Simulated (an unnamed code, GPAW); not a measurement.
TlI: PBE in single-zeta orbitals, run from Python

These are simulated results from GPAW 26.7.0, not measurements. The cell began as a measured structure and was relaxed with r2SCAN+rVV10 in plane waves (unnamed code). All runs are without spin polarisation.

The symmetry is Cmcm (No. 63, orthorhombic); a = 4.574 Å, b = 12.842 Å, c = 5.202 Å in the conventional setting, 38.20 Å³ an atom. Tl is surrounded by 7 I at 3.32–3.85 Å; I is surrounded by 7 Tl at 3.32–3.85 Å.

The basis is minimal: single zeta, one radial function for each shell that the log's basis lists. It describes the filled bands fairly and the empty ones poorly.

The script, run.py:

```python
import json
from ase import Atoms
from gpaw import GPAW, PW, FermiDirac

atoms = Atoms(['Tl', 'Tl', 'I', 'I'],
              cell=[[2.287205, -6.421115, 0.0], [2.287205, 6.421115, -0.0], [-0.0, -0.0, 5.201621]],
              scaled_positions=[[0.603991, 0.396009, 0.25], [0.396009, 0.603991, 0.75], [0.862496, 0.137504, 0.25], [0.137504, 0.862496, 0.75]],
              pbc=True)
calc = GPAW(mode='lcao', basis='sz(dzp)', h=0.2, xc='PBE', kpts={'size': (4, 4, 4), 'gamma': True},
            occupations=FermiDirac(0.02), maxiter=100, legacy_gpaw=True, txt='gpaw.txt')
atoms.calc = calc
res = {'energy': atoms.get_potential_energy(force_consistent=True)}
res['electrons'] = calc.get_number_of_electrons()
res['k'] = calc.get_ibz_k_points().tolist()
res['levels'] = [calc.get_eigenvalues(kpt=i).tolist() for i in range(len(res['k']))]
points = [[0.0, 0.0, 0.0], [-0.5, 0.5, 0.0], [-0.28172, 0.71828, 0.0], [0.28172, 0.28172, 0.0], [0.0, 0.0, 0.5], [0.28172, 0.28172, 0.5], [-0.28172, 0.71828, 0.5], [-0.5, 0.5, 0.5], [0.0, 0.5, 0.0], [-0.5, -0.5, 0.403646], [-0.5, -0.5, 0.382812], [-0.5, 0.5, 0.4]]
bands = calc.fixed_density(kpts=points, symmetry='off', txt='bands.txt')
res['points'] = [bands.get_eigenvalues(kpt=i).tolist() for i in range(len(points))]
json.dump(res, open('results.json', 'w'))
print('free energy (eV):', round(res['energy'], 5))
```

Command: `python run.py`.

The log gpaw.txt, trimmed of paths, versions and times, then the last line on the terminal. An iter line gives the energy in eV and the logarithms of the changes of orbitals (plane waves alone) and density (c: converged):

```
___ ___ ___ _ _ _
 |   |   |_  | | | |

 | | | | | . | | | |

 |__ |  _|___|_____|  26.7.0
 |___|_|

Input parameters:
  basis: sz(dzp)
  h: 0.2
  kpts: {gamma: True,
         size: (4, 4, 4)}
  maxiter: 100
  mode: lcao
  occupations: {fixmagmom: False,
                name: fermi-dirac,
                width: 0.02}
  xc: PBE

System changes: positions, numbers, cell, pbc, initial_charges, initial_magmoms

Initialize ...

species:
  Tl:
    name:    Thallium
    Z:       81.0
    valence: 13
    core:    68
    charge:  0.0  # [|e|]
    compensation charges:
      type: gauss
      rc: 0.38  # [Å]
      lmax: 2
    cutoffs:
      filter: 2.11  # [Å]
      core: 2.55  # [Å]
    projectors
    | kind |    occ | energy [eV] | rcut [Å] |

    |------|--------|-------------|----------|

    |   6s |  2.000 |      -9.493 |    1.212 |

    |   6p |  1.000 |      -2.379 |    1.270 |

    |   5d | 10.000 |     -15.517 |    1.191 |

    |    s |        |      17.718 |    1.212 |

    |    p |        |      24.832 |    1.270 |

    |    d |        |      11.695 |    1.191 |

    LCAO basis set for Tl:
      Name: sz(dzp)
      Number of radial functions: 3
      Number of spherical harmonics: 9
        l=0, rc=7.3438 Bohr: 6s-sz confined orbital
        l=1, rc=11.0312 Bohr: 6p-sz confined orbital
        l=2, rc=4.8750 Bohr: 5d-sz confined orbital
      Number of RI-basis functions 0

  I:
    name:    Iodine
    Z:       53.0
    valence: 7
    core:    46
    charge:  0.0  # [|e|]
    compensation charges:
      type: gauss
      rc: 0.37  # [Å]
      lmax: 2
    cutoffs:
      filter: 2.06  # [Å]
      core: 2.90  # [Å]
    projectors
    | kind |    occ | energy [eV] | rcut [Å] |

    |------|--------|-------------|----------|

    |   5s |  2.000 |     -17.382 |    1.164 |

    |   5p |  5.000 |      -7.088 |    1.164 |

    |    s |        |       9.829 |    1.164 |

    |    p |        |      20.123 |    1.164 |

    |    d |        |       0.000 |    1.164 |

    LCAO basis set for I:
      Name: sz(dzp)
      Number of radial functions: 2
      Number of spherical harmonics: 4
        l=0, rc=5.8750 Bohr: 5s-sz confined orbital
        l=1, rc=7.5156 Bohr: 5p-sz confined orbital
      Number of RI-basis functions 0

Reference energy: -1487171.551876  # eV

Spin-paired calculation

Convergence criteria:
 Maximum [total energy] change in last 3 cyles: 0.0005 eV / valence electron
 Maximum integral of absolute [dens]ity change: 0.0001 electrons / valence electron
 Maximum integral of absolute [eigenst]ate change: 4e-08 eV^2 / valence electron
 Maximum number of scf [iter]ations: 100
 (Square brackets indicate name in SCF output, whereas a 'c' in
 the SCF output indicates the quantity has converged.)

Symmetries present (total): 4

  ( 1  0  0)  ( 0  1  0)  ( 0 -1  0)  (-1  0  0)
  ( 0  1  0)  ( 1  0  0)  (-1  0  0)  ( 0 -1  0)
  ( 0  0  1)  ( 0  0 -1)  ( 0  0  1)  ( 0  0 -1)

64 k-points: 4 x 4 x 4 Monkhorst-Pack grid + [1/8,1/8,1/8]
24 k-points in the irreducible part of the Brillouin zone
       k-points in crystal coordinates                weights
   0:     0.00000000    0.00000000    0.00000000          1/64
   1:     0.00000000    0.00000000    0.25000000          2/64
   2:     0.00000000    0.00000000    0.50000000          1/64
   3:     0.25000000   -0.25000000   -0.25000000          2/64
   4:     0.25000000   -0.25000000    0.00000000          2/64
   5:     0.25000000   -0.25000000    0.25000000          2/64
   6:     0.25000000   -0.25000000    0.50000000          2/64
   7:     0.25000000    0.00000000   -0.25000000          4/64
   8:     0.25000000    0.00000000    0.00000000          4/64
   9:     0.25000000    0.00000000    0.25000000          4/64
          ...
  23:     0.50000000    0.50000000    0.50000000          1/64

Wave functions: LCAO
  Diagonalizer: Serial LAPACK
  Atomic Correction: dense with blas
  Data-type: complex

Occupation numbers: Fermi-Dirac:
  width: 0.0200  # eV

Eigensolver
   LCAO using direct dense diagonalizer

Densities:
  Coarse grid: 20*20*28 grid
  Fine grid: 40*40*56 grid
  Total Charge: 0.000000

Density mixing:
  Method: separate
  Backend: msr1
  Linear mixing parameter: 0.05
  old densities: 10
  Width of damping distribution: 1.1
  Damping of long wavelength oscillations: 20

Hamiltonian:
  XC and Coulomb potentials evaluated on a 40*40*56 grid
  Using the PBE Exchange-Correlation functional
  Interpolation: tri-quintic (5. degree polynomial)
  Poisson solver: FastPoissonSolver using
    Stencil: 8*3+1=25 point O(h^6) finite-difference Laplacian
    FFT axes: [np.int64(0), np.int64(1), np.int64(2)]
    FST axes: []

XC parameters: PBE with 2 nearest neighbor stencil

Total number of cores used: 1

Number of atoms: 4
Number of atomic orbitals: 26
Number of bands in calculation: 26
Number of valence electrons: 40
Bands to converge: occupied
Positions:
   0 Tl     2.287205   -1.335476    1.300405    ( 0.0000,  0.0000,  0.0000)
   1 Tl     2.287205    1.335476    3.901216    ( 0.0000,  0.0000,  0.0000)
   2 I      2.287205   -4.655257    1.300405    ( 0.0000,  0.0000,  0.0000)
   3 I      2.287205    4.655257    3.901216    ( 0.0000,  0.0000,  0.0000)

Unit cell:
           periodic     x           y           z      points  spacing
  1. axis:    yes    2.287205   -6.421115    0.000000    20     0.2155
  2. axis:    yes    2.287205    6.421115   -0.000000    20     0.2155
  3. axis:    yes   -0.000000   -0.000000    5.201621    28     0.1858

  Lengths:   6.816306   6.816306   5.201621
  Angles:   90.000000  90.000000 140.788141

Effective grid spacing dv^(1/3) = 0.2389

iter:   1    -7.221325        c
iter:   2    -7.208845        c -1.54
iter:   3    -7.125119        c -1.57
iter:   4    -7.123082        c -2.43
iter:   5    -7.122763c       c -2.91
iter:   6    -7.122759c       c -3.98
iter:   7    -7.122759c       c -4.68c

Converged after 7 iterations.

Energy contributions relative to reference atoms: (reference = -1487171.551876)

Kinetic:       +182.136077
Potential:     -169.848365
External:        +0.000000
XC:             -20.752904
Entropy (-ST):   -0.000000
Local:           +1.342434
SIC:             +0.000000
--------------------------
Free energy:     -7.122759
Extrapolated:    -7.122759

Showing only first 2 kpts
 Kpt  Band  Eigenvalues  Occupancy
  0    18      2.32701    2.00000
  0    19      2.76567    2.00000
  0    20      8.68700    0.00000
  0    21      8.72739    0.00000

  1    18      2.74885    2.00000
  1    19      2.91571    2.00000
  1    20      7.25309    0.00000
  1    21      8.26457    0.00000

Fermi level: 4.60060

Gap: 2.296 eV
Transition (v -> c):
  (s=0, k=2, n=19, [0.00, 0.00, 0.50]) -> (s=0, k=11, n=20, [0.25, 0.25, 0.00])
Direct/indirect transitions are different
Direct gap: 2.426 eV
Transition at: (s=0, k=23, n=19, [0.50, 0.50, 0.50])

free energy (eV): -7.12276
```

The gap in the log is over the mesh alone; results.json adds the listed points. PBE in single-zeta orbitals gives a gap of 2.01 eV. On the same cell, plane-wave PBE (unnamed code, 6×6×6 k points and the special points) gives a gap of 2.01 eV and r2SCAN a gap of 2.45 eV; on shared hosts these took about 15 and 34 core-seconds on the 4-atom cell. Spin-orbit coupling, left out in all these runs, can cut or reorder the gap by tenths of an eV, up to about 1 eV with Pb or Bi.

Spin-orbit coupling is left out; in compounds of Pb, Bi, Tl or Hg it can lower a gap by up to about 1 eV, split its edges or invert the bands.
